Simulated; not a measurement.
# Ge: the effect of functional

Crystal: Ge.

```
Ge
1.0
    -2.44495    2.59675    1.40761
     2.44495   -2.59675    1.40761
     2.44495    2.59675   -1.40761
Ge
2
Cartesian
  0.0000 1.2984 0.1803
  2.4449 1.2984 1.2273
```

This isn't the form of Ge at room conditions, which is diamond.

The cell isn't the ideal one: volume scaled by 0.94.

Alike in all runs:

- Program: an electronic-structure code
- Task: single point
- Potentials or basis: all-electron LAPW, scalar-relativistic
- Basis error allowed: 0.001 eV/atom
- k mesh: 11 × 11 × 11
- Occupations: fermi-dirac, width 0.05 eV
- Spin: no spin polarisation

| functional | cutoff | pressure (GPa) | largest force (eV/Å) |
| --- | --- | --- | --- |
| LDA | 267 eV (chosen from the basis error) | ? | ? |
| PBEsol | 266 eV (chosen from the basis error) | 2.4 | 0.05 |
| r2SCAN | 266 eV (chosen from the basis error) | 3.7 | 0.08 |

Q: What does the run with functional LDA give?

A: Pressure 0.4 GPa; largest force 0.06 eV/Å.

Wall-clock times with 2 atoms in the input: PBEsol single point, 20 s; LDA single point, 20 s; r2SCAN single point, 25 s. They ran on one thread of Intel Xeon 6975P-C (Granite Rapids). Each time covers all that its run computed. The hosts were shared with other jobs. The program was a development build.
